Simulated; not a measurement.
Runs of the program on NbB2. The structure is hexagonal, space group P6/mmm (No. 191). The conventional cell has a = 3.086 Å, b = 3.086 Å, c = 3.306 Å, α = 90.00°, β = 90.00°, γ = 120.00°. Nb (site symmetry 6/mmm) is surrounded by 12 B at 2.43 Å. B (site symmetry -6m2) has 3 B at 1.78 Å as nearest neighbours.

```tsv
task	level	cell	cutoff (eV)	smearing	points for each segment of the path	gap on the mesh (eV)	pressure (GPa)	relaxed volume (Å³/atom)
relaxation of cell and atoms	BLYP	relaxed	420	fermi-dirac 0.05 eV	-	none	0.0	9.59
single point	PBE	as given	420	gaussian 0.013 eV	-	none	6.3	-
single point	PBE	as given	420	gaussian 0.015 eV	-	none	6.3	-
band structure	revPBE	as given	420	fermi-dirac 0.05 eV	14	none	9.4	-
band structure	r2SCAN	as given	500	fermi-dirac 0.05 eV	14	none	(b)	-
band structure	BLYP	as given	420	fermi-dirac 0.05 eV	14	none	(a)	-
single point	PBE	as given	420	gaussian 0.012 eV	-	none	6.3	-
relaxation of cell and atoms	revPBE	relaxed	420	fermi-dirac 0.05 eV	-	-	0.0	9.38
```

Alike in all rows: potentials or basis built-in PAW; no spin polarisation; k mesh 10 × 10 × 8.

Question: Estimate the missing entries.

Answer: (a) 15.1; (b) 4.8.

Caveats: the PAW data sets come from PBE, with cores solved anew for the run's functional, which leaves a small shift of forces and pressure (some runs); the plane-wave basis is chosen anew once the cell has moved, so the energies of steps on either side of that aren't comparable (some runs); so large a pressure means that the cell lies far from this level's equilibrium, or that cutoff or potentials fall short (some runs).

A k mesh can miss the band edges, and the runs leave out spin-orbit coupling on Nb.

A gap of «none» marks a metal or a gap under the smearing width.

Wall-clock times with 3 atoms in the input: PBE single point (3 runs), 0.36 to 0.49 s each; BLYP band structure, 0.75 s; revPBE band structure, 0.81 s; r2SCAN band structure, 1.3 s; revPBE cell relaxation, 2.1 s; BLYP cell relaxation, 2.4 s. They ran on 2 threads of AMD EPYC 9R45 (Zen 5). Launch command: `dft run input.yaml --threads 2 --pin off --max-ram 5632MiB --backend cpu --events-out ev --progress --plain --runs-dir out`. The times give a sense of scale, and aren't a controlled comparison. The hosts were shared, and the program was a development build.
